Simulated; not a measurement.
# Lu (P6_3/mmc): further runs

One crystal, Lu, is run at these levels: PBEsol; tasks: single point, relaxation of cell and atoms.

Program: an electronic-structure code. These are calculated values, not measurements. Logs are shortened: lines on timing, memory, paths and dates and some standing lists are left out, and cuts for length are marked.

## 1. The crystal as given

The structure is hexagonal, space group P6_3/mmc (No. 194). Conventional cell: a = 3.503 Å, b = 3.503 Å, c = 5.551 Å, α = 90.00°, β = 90.00°, γ = 120.00°. Lu (site symmetry -6m2) has 12 Lu at 3.43 to 3.50 Å as nearest neighbours.

## 2. Single point, PBEsol (strain_xy = 0)

input.yaml

```yaml
crystal:
  lattice:
    - [3.5031, 0.0, 0.0]
    - [-1.75155, 3.033773592, 0.0]
    - [0.0, 0.0, 5.5509]
  atoms:
    - { symbol: Lu, position: [0.6666666667, 0.3333333333, 0.75] }
    - { symbol: Lu, position: [0.3333333333, 0.6666666667, 0.25] }
kpoints:
  mp_grid: { grid: [9, 9, 5] }
scf:
  occupations: { method: fermi_dirac, width: 0.05 }
hamiltonian:
  xc: pbesol
  pseudopotentials: { kind: all_electron, lapw: { basis_error: 0.001 } }
output:
  forces: true
  stress: true
  eigenvalues: true
```

Potentials or basis: all-electron LAPW, scalar-relativistic.

The run is started by

```
dft run input.yaml --threads 1 --pin off --max-ram 3072MiB --backend cpu --events-out ev --progress --plain --runs-dir out
```

The log of the run:

```text
Warning: RAYON_NUM_THREADS=1 ignored (pool sized by the plan → 1); use --threads N
LAPW: plane waves up to 6.730 Å⁻¹, error target 1.0e-3 eV per atom; small_component_spin mean_spin; Lu in spheres of 1.717 Å, 35 of its electrons in bands, Dirac shells [] (how accurate: hamiltonian.pseudopotentials.lapw.basis_error, Limitations)
Engine: dft, aarch64-unknown-linux-gnu
Pseudopotentials: kind: all_electron
Pseudopotential: Lu, LAPW, valence charge 35, lapw/all_electron/scalar/gaussian/Lu, Koelling and Harmon's equation, gaussian nucleus
Functional definition: PBEsol
  exchange = pbesol_x
  correlation = pbesol_c
Crystal: 2 atoms, lattice volume = 58.993 Å³
Basis set: ecut = 172.54722691488934 eV, 311 PW (Γ), exchange–correlation at level 2
Bands: 42, of which v1, the nominal top of the filled ones, is band 35 counted from 1 (34 counted from 0)
Symmetry: 24 space group operations
Space group: P63/mmc (ITA 194), of the structure as read, at distance tolerance 3.9e-5 Å
k-points: 36 of 405
Non-local potential: Lu, projectors of the file, none
Initial density: superposition of atomic densities (chi_scale 0.1, normalization cell)
Initial wavefunctions: plane waves of lowest kinetic energy (no species holds an atomic orbital)
Functional: x = pbesol(κ = 0.804, μ = 0.12345679012345678), c = pbesol(β = 0.046)
iter 1 solved again at ethr=1.27e-4 eV; its pass at ethr=1.00e-1 eV (dr2=8.90e-2 eV) is discarded
SCF iter   1: F=—  HF=-792244.387384 eV  |F-HF|=—  |Δ(HF+E_count)|=         —  Δρ=1.21e-2  dr2=8.93e-2  ethr=1.27e-4  ⟨swp⟩=2.9  Hψ=9553  notcnv=0
preconditioner: auto → Kerker (q_TF=auto, 2.807 Å⁻¹)  [metal: Δε(μ)=0.026 eV  Ē_g=12.505 eV  σ=0.050 eV  W_gap=0.13  n_scr=22 (ndim 8)  ℏωp=32.8 eV  f_vac=0.000  D(μ)=3.73/eV (n_scr^D=34)]
SCF iter   2: F=—  HF=-792244.308822 eV  |F-HF|=—  |Δ(HF+E_count)|=   7.86e-2  Δρ=7.31e-3  dr2=3.67e-2  ethr=1.27e-4  ⟨swp⟩=2.0  Hψ=4898  notcnv=0
SCF iter   3: F=—  HF=-792244.253273 eV  |F-HF|=—  |Δ(HF+E_count)|=   5.55e-2  Δρ=6.59e-3  dr2=3.05e-2  ethr=5.24e-5  ⟨swp⟩=2.0  Hψ=4669  notcnv=0
SCF iter   4: F=—  HF=-792244.245609 eV  |F-HF|=—  |Δ(HF+E_count)|=   7.66e-3  Δρ=3.88e-3  dr2=1.18e-2  ethr=4.35e-5  ⟨swp⟩=2.0  Hψ=4319  notcnv=0
SCF iter   5: F=—  HF=-792244.245194 eV  |F-HF|=—  |Δ(HF+E_count)|=   4.15e-4  Δρ=1.19e-3  dr2=1.34e-3  ethr=1.69e-5  ⟨swp⟩=2.0  Hψ=4613  notcnv=0
iter 6 solved again at ethr=9.53e-8 eV; its pass at ethr=1.92e-6 eV (dr2=6.67e-5 eV) is discarded
SCF iter   6: F=—  HF=-792244.245277 eV  |F-HF|=—  |Δ(HF+E_count)|=   8.29e-5  Δρ=2.84e-4  dr2=6.67e-5  ethr=9.53e-8  ⟨swp⟩=2.0  Hψ=7788  notcnv=0
SCF iter   7: F=—  HF=-792244.245277 eV  |F-HF|=—  |Δ(HF+E_count)|=   1.91e-7  Δρ=7.66e-5  dr2=4.79e-6  ethr=9.53e-8  ⟨swp⟩=2.0  Hψ=4669  notcnv=0
SCF iter   8: F=—  HF=-792244.245276 eV  |F-HF|=—  |Δ(HF+E_count)|=   5.50e-7  Δρ=1.52e-5  dr2=1.75e-7  ethr=6.85e-9  ⟨swp⟩=2.0  Hψ=4669  notcnv=0
SCF iter   9: F=-792244.245276 eV  HF=-792244.245276 eV  |F-HF|=5.70e-9  |Δ(HF+E_count)|=   1.69e-8  Δρ=4.24e-6  dr2=1.48e-8  ethr=2.50e-10  ⟨swp⟩=2.0  Hψ=4669  notcnv=0
SCF 1 converged in 9 iterations: F = -792244.245276 eV  dr2 = 1.48e-8
SCF converged after 9 iterations
Free energy (F): -792244.245276 eV
Harris-Foulkes:  -792244.245276 eV  (|F-HF|=5.70e-9)
Internal energy: -792244.214501 eV  (E = F + TS)
E sigma→0 (E₀):  -792244.229889 eV
Entropy (-TS):   -0.030775 eV (-15.387 meV/atom)
Fermi energy:    14.646517 eV
--- Per-component energies (eV) ---
  E_band       = -3404.322230
  E_kinetic    = 878671.200503
  E_xc         = -16172.933142
  E_electrostatic = -1654742.481863  (all electrons and nuclei)
  E_smearing   = -0.030775  (= −TS)
  E_closure    = 0.000000  (closes the sum)
  E_atoms      = -792234.430789  (free atoms, spherical and without spin; not in F)
  Σ components = -792244.245276   (vs F -792244.245276, Δ=0.00e0)
  Basis errors (estimates in eV, not in F): energy 2.0e-4 per atom: plane waves 1.8e-4 (9.5e-5 summed), levels above the bands 1.1e-48, relativity 2.8e-8, radial functions 2.0e-5, core shells 2.0e-8; eigenvalues (radial functions only) 9.1e-7; not estimated: angular momenta, meshes, grids; target (lapw.basis_error) 1.0e-3; muffin-tin radii Lu 1.717 Å
--- Forces (eV/Å), atoms counted from 1 ---
  atom   1  Lu     0.00000000     0.00000000    -0.00000000
  atom   2  Lu     0.00000000    -0.00000000     0.00000000
  max |Σ_I F_I| component: 0.00e0 eV/Å
--- Stress (GPa, compression-positive) ---
       -2.675373      -0.000000       0.000000
       -0.000000      -2.675373      -0.000000
        0.000000      -0.000000      -3.741770
  P = ⅓ Tr σ = -3.0308 GPa (-30.308 kbar)
--- Band table (eV; the first three rows and the last of 36) ---
  k-point 0: bands = ["-172.1013", "-172.1013", "-172.1004", "-172.1004", "-172.1004", "-172.1004", "-172.0951", "-172.0951", "-172.0951", "-172.0951", "-41.5248", "-41.4930", "-12.4639", "-12.0540", "-12.0540", "-11.9779", "-11.9779", "-11.9543", "8.6365", "9.6605", "9.6654", "9.6735", "9.6991", "9.6991", "9.7062", "9.7062", "9.7151", "9.7151", "9.7225", "9.7481", "9.7481", "9.7647", "9.7684", "12.2069", "15.1888", "16.8252", "16.8252", "17.0990", "17.5172", "17.5172", "18.1163", "18.1163"]
  k-point 1: bands = ["-172.1013", "-172.1013", "-172.1004", "-172.1004", "-172.1004", "-172.1004", "-172.0951", "-172.0951", "-172.0951", "-172.0951", "-41.5217", "-41.4960", "-12.4175", "-12.0467", "-12.0467", "-12.0054", "-11.9852", "-11.9852", "8.9213", "9.6533", "9.6683", "9.6786", "9.6871", "9.6871", "9.7042", "9.7042", "9.7198", "9.7244", "9.7244", "9.7543", "9.7543", "9.7650", "9.7680", "11.8219", "15.1740", "16.7044", "16.7044", "16.8092", "17.2903", "17.2903", "18.5552", "18.5552"]
  k-point 2: bands = ["-172.1013", "-172.1013", "-172.1004", "-172.1004", "-172.1004", "-172.1004", "-172.0951", "-172.0951", "-172.0951", "-172.0951", "-41.5138", "-41.5040", "-12.2939", "-12.1366", "-12.0278", "-12.0278", "-12.0043", "-12.0043", "9.6460", "9.6580", "9.6825", "9.6825", "9.6892", "9.6892", "9.6957", "9.7107", "9.7226", "9.7448", "9.7448", "9.7562", "9.7562", "9.7660", "9.7671", "10.8219", "15.4743", "16.1330", "16.6688", "16.6688", "16.8970", "16.8970", "19.4398", "19.4398"]
  k-point 35: bands = ["-172.1013", "-172.1013", "-172.1004", "-172.1004", "-172.1004", "-172.1004", "-172.0951", "-172.0951", "-172.0951", "-172.0951", "-41.4908", "-41.4908", "-12.3526", "-12.3526", "-12.2693", "-12.2197", "-12.0523", "-12.0523", "9.6866", "9.6866", "9.6910", "9.7012", "9.7012", "9.7071", "9.7091", "9.7108", "9.7108", "9.7251", "9.7258", "9.7258", "9.7455", "9.7455", "13.9977", "13.9977", "14.1768", "14.1955", "15.0882", "15.0882", "17.6030", "18.4085", "19.9201", "19.9201"]
```

Wall time 14 s (1 thread of Arm Neoverse V1, shared host); peak memory 0.31 GiB.

What came out:

| Item | Value |
| --- | --- |
| Free energy | -792244.2453 eV |
| Pressure | -3.0 GPa |
| Band gap on the k mesh | none (metal or under the smearing width) |

The run has no spin-orbit coupling, so splittings on Lu are missing.

## 3. Relaxation of cell and atoms, PBEsol

input.yaml, as its differences from that of step 2:

```diff
@@ -18,2 +18,5 @@
   stress: true
-  eigenvalues: true
+relax:
+  f_tol: 0.02
+  max_steps: 60
+  cell: {}
```

Potentials or basis: all-electron LAPW, scalar-relativistic.

The run is started by

```
dft run input.yaml --threads 1 --pin off --max-ram 3072MiB --backend cpu --events-out ev --progress --plain --runs-dir out
```

Run time: 45 s. Hardware: 1 thread of Arm Neoverse V1, shared host; peak memory 0.33 GiB.

Results (log left out):

```yaml
Free_energy: -792244.2872 eV
Relaxed_volume: 27.52 Å³/atom
Relaxed_cell: a = 3.444 Å, b = 3.444 Å, c = 5.358 Å, α = 90.00°, β = 90.00°, γ = 120.00°
Space_group_after_relaxing_to_0.05_Å: P6_3/mmc (No. 194)
Energy_gained_by_relaxing: 21.0 meV/atom
Ionic_steps: 5
Pressure_after_relaxing: 0.0 GPa
```

The path:
| step | energy change (eV) | largest force (eV/Å) | volume (Å³) |
| --- | --- | --- | --- |
| 1 | 0.0000 | 0.0000 | 58.99 |
| 2 | -0.0414 | 0.0000 | 54.70 |
| 3 | -0.0420 | 0.0000 | 55.04 |
| 4 | -0.0420 | 0.0000 | 55.03 |
| 5 | -0.0420 | 0.0000 | 55.03 |

Final structure:
```yaml
crystal:
  lattice:
    - [3.44375, 0.00000, 0.00000]
    - [-1.72188, 2.98238, 0.00000]
    - [0.00000, 0.00000, 5.35843]
  atoms:
    - { symbol: Lu, position: [0.66667, 0.33333, 0.75000] }
    - { symbol: Lu, position: [0.33333, 0.66667, 0.25000] }
```

Spin-orbit coupling is left out, which matters for the levels of Lu.

## 4. Relaxation of cell and atoms, PBEsol, target pressure 5 GPa, at which the enthalpy is minimised

input.yaml, as its differences from that of step 3:

```diff
@@ -21,2 +21,2 @@
   max_steps: 60
-  cell: {}
+  cell: { p_target: 5 }
```

The run is started by

```
dft run input.yaml --threads 1 --pin off --max-ram 3072MiB --backend cpu --events-out ev --progress --plain --runs-dir out
```

Run time: 47 s. Hardware: 1 thread of Arm Neoverse V1, shared host; peak memory 0.32 GiB.

The run converged. Its results:

| Quantity | Value |
| --- | --- |
| Free energy | -792244.2198 eV |
| Relaxed volume | 25.22 Å³/atom |
| Relaxed cell | a = 3.343 Å, b = 3.343 Å, c = 5.211 Å, α = 90.00°, β = 90.00°, γ = 120.00° |
| Space group after relaxing (to 0.05 Å) | P6_3/mmc (No. 194) |
| Energy change on relaxing (the enthalpy is what falls) | +12.7 meV/atom |
| Ionic steps | 5 |
| Pressure after relaxing | 5.0 GPa |

The path:
| step | energy change (eV) | largest force (eV/Å) | volume (Å³) |
| --- | --- | --- | --- |
| 1 | 0.0000 | 0.0000 | 58.99 |
| 2 | -0.0042 | 0.0000 | 51.58 |
| 3 | 0.0335 | 0.0000 | 50.19 |
| 4 | 0.0254 | 0.0000 | 50.43 |
| 5 | 0.0254 | 0.0000 | 50.43 |

Final structure:
```
Lu
1.0
     3.34299    0.00000    0.00000
    -1.67149    2.89511    0.00000
     0.00000    0.00000    5.21106
Lu
2
Cartesian
  1.6715 0.9650 3.9083
  0.0000 1.9301 1.3028
```

Spin-orbit coupling is left out, which matters for the levels of Lu.

## 5. Relaxation of cell and atoms, PBEsol, target pressure 10 GPa, at which the enthalpy is minimised

input.yaml, as its differences from that of step 4:

```diff
@@ -21,2 +21,2 @@
   max_steps: 60
-  cell: { p_target: 5 }
+  cell: { p_target: 10 }
```

Potentials or basis: all-electron LAPW, scalar-relativistic.

The run is started by

```
dft run input.yaml --threads 1 --pin off --max-ram 3072MiB --backend cpu --events-out ev --progress --plain --runs-dir out
```

The log of the run:

```text
Warning: RAYON_NUM_THREADS=1 ignored (pool sized by the plan → 1); use --threads N
The last accepted step is kept in <dir> (removed where the run ends without a failure and the disk answers)
LAPW: plane waves up to 7.000 Å⁻¹, error target 1.0e-3 eV per atom; small_component_spin mean_spin; Lu in spheres of 1.666 Å, 35 of its electrons in bands, Dirac shells [] (how accurate: hamiltonian.pseudopotentials.lapw.basis_error, Limitations)
[... 6 set-up lines as earlier in the session ...]
Crystal: 2 atoms, lattice volume = 58.993 Å³
Basis set: ecut = 186.67258002052276 eV, 313 PW (Γ), exchange–correlation at level 2
Bands: 42, of which v1, the nominal top of the filled ones, is band 35 counted from 1 (34 counted from 0)
[... 2 set-up lines as earlier in the session ...]
k-points: 36 of 405
[... 4 set-up lines as earlier in the session ...]
iter 1 solved again at ethr=1.55e-4 eV; its pass at ethr=1.00e-1 eV (dr2=1.09e-1 eV) is discarded
SCF iter   1: F=—  HF=-792244.387303 eV  |F-HF|=—  |Δ(HF+E_count)|=         —  Δρ=1.31e-2  dr2=1.09e-1  ethr=1.55e-4  ⟨swp⟩=2.7  Hψ=9504  notcnv=0
preconditioner: auto → Kerker (q_TF=auto, 2.807 Å⁻¹)  [metal: Δε(μ)=0.026 eV  Ē_g=12.505 eV  σ=0.050 eV  W_gap=0.13  n_scr=22 (ndim 8)  ℏωp=32.8 eV  f_vac=0.000  D(μ)=3.73/eV (n_scr^D=34)]
SCF iter   2: F=—  HF=-792244.307616 eV  |F-HF|=—  |Δ(HF+E_count)|=   7.97e-2  Δρ=7.88e-3  dr2=4.45e-2  ethr=1.55e-4  ⟨swp⟩=2.0  Hψ=4858  notcnv=0
SCF iter   3: F=—  HF=-792244.254409 eV  |F-HF|=—  |Δ(HF+E_count)|=   5.32e-2  Δρ=7.13e-3  dr2=3.74e-2  ethr=6.36e-5  ⟨swp⟩=2.0  Hψ=4631  notcnv=0
SCF iter   4: F=—  HF=-792244.245806 eV  |F-HF|=—  |Δ(HF+E_count)|=   8.60e-3  Δρ=4.23e-3  dr2=1.46e-2  ethr=5.34e-5  ⟨swp⟩=2.0  Hψ=4299  notcnv=0
[... 72 lines left out ...]
E sigma→0 (E₀):  -792244.046605 eV
Entropy (-TS):   -0.023025 eV (-11.512 meV/atom)
Fermi energy:    18.820842 eV
--- Per-component energies (eV) ---
  E_band       = -3084.017649
  E_kinetic    = 878683.661866
  E_xc         = -16176.794599
  E_electrostatic = -1654750.902360  (all electrons and nuclei)
  E_smearing   = -0.023025  (= −TS)
  E_closure    = 0.000000  (closes the sum)
  E_atoms      = -792234.430789  (free atoms, spherical and without spin; not in F)
  Σ components = -792244.058117   (vs F -792244.058117, Δ=0.00e0)
  Basis errors (estimates in eV, not in F): energy 3.2e-4 per atom: plane waves 3.0e-4 (1.6e-4 summed), levels above the bands 1.2e-33, relativity 4.6e-8, radial functions 1.6e-5, core shells 5.6e-7; eigenvalues (radial functions only) 5.8e-7; not estimated: angular momenta, meshes, grids; target (lapw.basis_error) 1.0e-3; muffin-tin radii Lu 1.543 Å
--- Forces (eV/Å), atoms counted from 1 ---
  atom   1  Lu    -0.00000000    -0.00000000    -0.00000000
  atom   2  Lu     0.00000000     0.00000000     0.00000000
  max |Σ_I F_I| component: 5.55e-17 eV/Å
--- Stress (GPa, compression-positive) ---
        9.992967       0.000000       0.000000
       -0.000000       9.992967      -0.000000
        0.000000      -0.000000       9.996288
  P = ⅓ Tr σ = 9.9941 GPa (99.941 kbar)
--- Relaxed structure (5 steps of the walk, 5 accepted, 1 SCFs on fresh bases) ---
  F+E_penalty+E_count = -792244.05811708 eV   max|allowed force component| = 1.480e-16 eV/Å   (the final SCF, on the basis selected at the relaxed cell)
  cell:  # Å, volume = 46.9359 Å³
    - [3.2568595729528598, 0.0, 5.199336273999308e-34]
    - [-1.6284297864764299, 2.820523126735715, -4.600893601933578e-34]
    - [1.5561991991112817e-33, -3.6616451743794863e-34, 5.109472241598784]
  atoms:
    - { symbol: Lu, position: [0.6666666666666665, 0.33333333333333326, 0.7500000000000001] }
    - { symbol: Lu, position: [0.33333333333333326, 0.6666666666666665, 0.25] }
```

Run time: 58 s. Hardware: 1 thread of Arm Neoverse V1, shared host; peak memory 0.33 GiB.

What came out:

```yaml
Free_energy: -792244.0581 eV
Relaxed_volume: 23.47 Å³/atom
Relaxed_cell: a = 3.257 Å, b = 3.257 Å, c = 5.109 Å, α = 90.00°, β = 90.00°, γ = 120.00°
Space_group_after_relaxing_to_0.05_Å: P6_3/mmc (No. 194)
Energy_change_on_relaxing_the_enthalpy_is_what_falls: +93.5 meV/atom
Ionic_steps: 6
Pressure_after_relaxing: 10.0 GPa
```

Step by step:
```csv
step,energy change (eV),largest force (eV/Å),volume (Å³)
1,0.0000,0.0000,58.99
2,0.0046,0.0000,51.23
3,0.2506,0.0000,46.01
4,0.1816,0.0000,47.02
5,0.1871,0.0000,46.94
6,0.1871,0.0000,46.94
```

Final structure:
```cif
data_structure
_symmetry_space_group_name_H-M 'P 1'
_symmetry_Int_Tables_number 1
_cell_length_a 3.2569
_cell_length_b 3.2569
_cell_length_c 5.1095
_cell_angle_alpha 90.000
_cell_angle_beta 90.000
_cell_angle_gamma 120.000
_cell_volume 46.94
loop_
_atom_site_label
_atom_site_type_symbol
_atom_site_fract_x
_atom_site_fract_y
_atom_site_fract_z
_atom_site_occupancy
Lu1 Lu 0.66667 0.33333 0.75000 1
Lu2 Lu 0.33333 0.66667 0.25000 1
```

Caveat: the volume moved by over 15 %. The run has no spin-orbit coupling, so splittings on Lu are missing.

(Continued in part 2 of 2.)
